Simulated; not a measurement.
**EuMg₂Bi₂**

**The experiment.** The Crystallography Open Database holds a measured cell of trigonal EuMg2Bi2 (space group P-3m1) at 173 K (2011, doi:10.1021/ic2016808): a, c = 4.772, 7.837 Å, 30.90 Å³/atom.

Level of theory: DFT, PBE, scalar-relativistic, collinear spin; plane waves to 420 eV with PAW datasets, 8×8×4 k-mesh, Gaussian smearing of 0.05 eV; PAW files: the program's generated set soft_2.

```
Eu Mg Bi
1.0
     4.83565    0.00000    0.00000
    -2.41782    4.18779    0.00000
     0.00000    0.00000    7.84628
Eu Mg Bi
1 2 2
Direct
  0.00000 0.00000 0.00000
  0.66667 0.33333 0.62864
  0.33333 0.66667 0.37136
  0.66667 0.33333 0.24638
  0.33333 0.66667 0.75362
```

The chain of runs began from a measured cell (COD), expanded in volume.

Magnetic state: ferromagnetic, site spin moments Eu 6.90 μB.

The cell above was scaled in volume, and shape and atoms were relaxed at each volume within its symmetry. Energies are counted from the cell above.

The cell is relaxed to zero pressure at this level.

```json
{"V (Å³/atom)": "30.03", "ΔE (meV/atom)": "11.1", "P (GPa)": "2.1", "largest moment (μB)": "6.87"}
{"V (Å³/atom)": "30.51", "ΔE (meV/atom)": "?", "P (GPa)": "?", "largest moment (μB)": "?"}
{"V (Å³/atom)": "31.14", "ΔE (meV/atom)": "1.4", "P (GPa)": "0.7", "largest moment (μB)": "6.89"}
{"V (Å³/atom)": "31.78", "ΔE (meV/atom)": "0.0", "P (GPa)": "0.0", "largest moment (μB)": "6.90"}
{"V (Å³/atom)": "32.41", "ΔE (meV/atom)": "1.3", "P (GPa)": "-0.6", "largest moment (μB)": "6.91"}
{"V (Å³/atom)": "33.05", "ΔE (meV/atom)": "5.0", "P (GPa)": "-1.2", "largest moment (μB)": "6.92"}
{"V (Å³/atom)": "34.00", "ΔE (meV/atom)": "14.6", "P (GPa)": "-2.0", "largest moment (μB)": "6.93"}
{"V (Å³/atom)": "34.96", "ΔE (meV/atom)": "28.3", "P (GPa)": "-2.6", "largest moment (μB)": "6.94"}
```

**Question.** Fill in the withheld row.

**Answer.** ΔE (meV/atom): 5.7, P (GPa): 1.5, largest moment (μB): 6.88.

**Question.** What do the points give for the equilibrium volume, the bulk modulus and its pressure derivative (third-order Birch–Murnaghan)?

**Answer.** V0 = 31.77 Å³/atom, B0 = 34 GPa, B0′ = 4.3.

B0·V0 = 33.7 GPa × 31.77 Å³ = 6.68 eV/atom sets the scale: near the minimum ΔE ≈ ½ B0 V0 x², with x = V/V0 − 1, and a pressure of 0.3 GPa squeezes the volume by about 1 %. At the ends of the curve: x = −5.5 % predicts 10.0 meV/atom and the run gives 11.1; x = +10.0 % predicts 33.5 meV/atom and the run gives 28.3. Compression costs more and expansion less than the parabola says, since the crystal stiffens as it shrinks; B0′ measures that.

**Comparison.** The computed cell (4.836, 7.846 Å, 31.78 Å³/atom) differs from the database's by +2.8 % in volume, about +0.9 % in length. The axes miss by +1.3 %, +0.1 %. PBE usually overestimates volumes by a few per cent. Spin–orbit coupling, left out, also moves the volume of such heavy elements' compounds.

 Spin–orbit coupling, which matters for such heavy elements, is left out. The run wasn't fully tested for a lower electronic state. Site moments are of spin, integrated over atomic spheres. The run is a metal.

Timing: 8 of the runs behind this (inputs of 5 atoms) took 35 to 62 s of wall time each (median 39 s), on 4 threads of Arm Neoverse V1. Launch command: `dft run input.yaml --threads 4 --pin off --max-ram 7168MiB --backend cpu --events-out ev --progress --plain --runs-dir out`. The hosts were shared, so the times are rough. The program was a development build.
